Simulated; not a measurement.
**LuSb: relaxation of cell and atoms with PBEsol+D3(BJ)-ATM**

The system is LuSb.

```
CELL_PARAMETERS angstrom
0.00000 3.03933 3.03933
3.03933 0.00000 3.03933
3.03933 3.03933 0.00000
ATOMIC_POSITIONS crystal
Lu 0.00000 0.00000 0.00000
Sb 0.50000 0.50000 0.50000
```

The cell is a database's computed one.

```yaml
Program: an electronic-structure code
Task: relaxation of cell and atoms
Functional: PBEsol
Dispersion: D3(BJ)-ATM
Potentials_or_basis: built-in PAW
Cutoff: "420 eV (not typed: the program's choice for these potentials)"
k_mesh: 8 × 8 × 8
Occupations: fermi-dirac, width 0.05 eV
Spin: no spin polarisation
```

```json
{
  "Relaxed volume": "26.01 Å³/atom",
  "Relaxed cell": "a = 4.190 Å, b = 4.190 Å, c = 4.190 Å, α = 60.00°, β = 60.00°, γ = 60.00°",
  "Space group after relaxing (to 0.05 Å)": "Fm-3m (No. 225)",
  "Energy gained by relaxing": "33.3 meV/atom",
  "Ionic steps": "5",
  "Pressure after relaxing": "0.0 GPa",
  "Band gap on the k mesh": "none (metal or under the smearing width)"
}
```

The path:
```csv
step,energy change (eV),largest force (eV/Å),volume (Å³)
1,0.0000,0.0000,56.15
2,-0.0218,0.0000,48.87
3,-0.0670,0.0000,52.34
4,-0.0676,0.0000,52.02
5,-0.0666,0.0000,52.02
```

Final structure:
```
CELL_PARAMETERS angstrom
0.00000 2.96292 2.96292
2.96292 0.00000 2.96292
2.96292 2.96292 0.00000
ATOMIC_POSITIONS crystal
Lu 0.00000 0.00000 0.00000
Sb 0.50000 0.50000 0.50000
```

Levels at points of the mesh, in eV from the Fermi level:
```csv
k point,band 17,band 18,band 19,band 20,band 21,band 22,band 23,band 24
"(0.00, 0.00, 0.00)",-5.08,1.01,1.01,1.01,1.15,1.15,1.15,2.01
"(0.00, 0.00, -0.50)",-5.08,-5.06,-1.98,-1.98,3.31,3.40,3.40,3.53
"(0.00, -0.50, -0.50)",-5.09,-3.48,-0.86,-0.86,-0.70,1.93,3.05,4.27
```

Run time: 6.9 s on 2 threads of AMD EPYC 7R43 64-Core Processor (Zen 3), with other jobs on the host, peak memory 0.44 GiB.

Caveat: the plane-wave basis is chosen anew once the cell has moved, so the energies of steps on either side of that aren't comparable; pairwise dispersion overbinds metals, which lowers pressure and volume; the PAW data sets come from PBE, with cores solved anew for the run's functional, which leaves a small shift of forces and pressure. The run has no spin-orbit coupling, so splittings on Lu, Sb are missing.
